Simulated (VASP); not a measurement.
CeAl, 2 atoms in the cell. The structure is cubic, space group Pm-3m (No. 221). Conventional cell: a = 3.722 Å, b = 3.722 Å, c = 3.722 Å, α = 90.00°, β = 90.00°, γ = 90.00°. Ce (site symmetry m-3m) has 8 Al at 3.22 Å as nearest neighbours. Al (site symmetry m-3m) is surrounded by 8 Ce at 3.22 Å. The cell comes from a database or a generator and needn't be the stable form of this composition. The cell isn't the ideal one: volume scaled by 1.04, PAW files.

- Program: VASP 6.6.1
- Task: single point
- Functional: PBE
- Potentials or basis: VASP PAW PBE potentials, release 64 (Ce, Al)
- Cutoff: 520 eV
- k mesh: 9 × 9 × 9
- Occupations: fermi-dirac, width 0.03 eV
- Spin: collinear spin, typed start
- Starting moments: [1.0, 0.0] μB
- Dipole correction: no
- Further INCAR settings: ALGO = Fast; EDIFF = 1e-06; NBANDS = 18

Potentials or basis: VASP PAW PBE potentials, release 64 (Ce, Al).

Command:

```bash
$ cat potpaw_PBE.64/Ce/POTCAR potpaw_PBE.64/Al/POTCAR > POTCAR
$ mpirun -np 1 vasp_std > vasp.out
```

Hardware: 1 thread of AMD EPYC 7R13 Processor (Zen 3), on a shared host.

**Question.** How long does it take, and how much memory?

**Answer.** Wall time 100 s on 1 thread of AMD EPYC 7R13 Processor (Zen 3), on a shared host, peak memory 0.19 GiB. Counts: scf iterations 27, k points 35.
